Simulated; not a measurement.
**TiSi: the effect of functional**

The system is TiSi.

```xyz
2
Lattice="3.8241 0.0000 0.0000 0.0000 1.8187 2.1537 0.0000 -1.8187 2.1537" Properties=species:S:1:pos:R:3 pbc="T T T"
Ti    0.0000    0.0000    0.1931
Si    1.9121    0.0000    2.3977
```

The cell comes from a database or a generator and needn't be the stable form of this composition.

The cell isn't the ideal one: volume scaled by 1.02.

Alike in all runs:

* Program: an electronic-structure code
* Task: single point
* Potentials or basis: all-electron LAPW, scalar-relativistic
* Basis error allowed: 0.001 eV/atom
* k mesh: 7 × 10 × 10
* Occupations: fermi-dirac, width 0.05 eV
* Spin: no spin polarisation

```csv
functional,cutoff,pressure (GPa),largest force (eV/Å)
LDA,234 eV (chosen from the basis error),-10.3,0.03
PBEsol,234 eV (chosen from the basis error),?,?
r2SCAN,235 eV (chosen from the basis error),-4.6,0.04
```

Q: What does the run with functional PBEsol give?

A: Pressure -6.9 GPa; largest force 0.04 eV/Å.

Wall time of the runs with 2 atoms in the input: LDA single point, 94 s; PBEsol single point, 2 min; r2SCAN single point, 2.1 min. They ran on one thread of Intel Xeon at 2.5 GHz (Skylake/Cascade Lake). This isn't a like-for-like benchmark. The hosts were shared with other jobs. The program was a development build.
